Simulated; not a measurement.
## TiH6O2F6, one structure, two calculations

Cell: a Materials Project structure (computed, not necessarily an observed phase), taken as it stands.

Space group P321 (No. 150); a = 5.6274, c = 5.5440 Å, γ = 120.00°.

| site | Wyckoff | site symmetry | x | y | z |
| --- | --- | --- | --- | --- | --- |
| Ti | 1a | 32. | 0.0000 | 0.0000 | 0.0000 |
| H | 6g | 1 | 0.1603 | 0.4916 | 0.2775 |
| O | 2d | 3.. | 0.3333 | 0.6667 | 0.3266 |
| F | 6g | 1 | 0.3005 | 0.0864 | 0.2087 |

One atom of each set is listed.

First run. Method: Kohn–Sham DFT, PBE, plane waves and PAW, scalar-relativistic, 420 eV cutoff, Γ-centred 5×5×5 k-points, Fermi–Dirac smearing 0.02 eV.

| site | V_zz (10²¹ V/m²) | η |
| --- | --- | --- |
| Ti | -4.02 | 0.00 |
| H | 2.35 | 0.19 |
| O | -15.20 | 0.00 |
| F | -6.56 | 0.82 |

Second run. The same atoms and settings, except that the functional is r2SCAN and the cutoff is 500 eV.

Question: Given the first result, estimate the second.

Answer: 

```tsv
site	V_zz	η	change of V_zz
Ti	-3.93	0.00	+0.09
H	2.25	0.20	-0.10
O	-15.46	0.00	-0.26
F	-6.62	0.85	-0.06
```

The largest change of V_zz is on O, from -15.20 to -15.46. In per cent, |V_zz| changes by -2 on Ti, -4 on H, +2 on O, +1 on F (all sites that start above 0.5).

For the second run: The largest force is 0.5 eV/Å, so the atoms aren't at the calculated equilibrium and relaxing them would move these values.

Of two timed runs behind this (inputs of 15 atoms), the shorter took 19 s of wall time and the longer 36 s, on one thread of Intel Xeon Platinum 8488C (Sapphire Rapids). Launch command: `dft run input.yaml --threads 1 --pin off --max-ram 2560MiB --backend cpu --events-out ev --progress --plain --runs-dir out`. The hosts were shared, so the times are rough. The program was a development build.
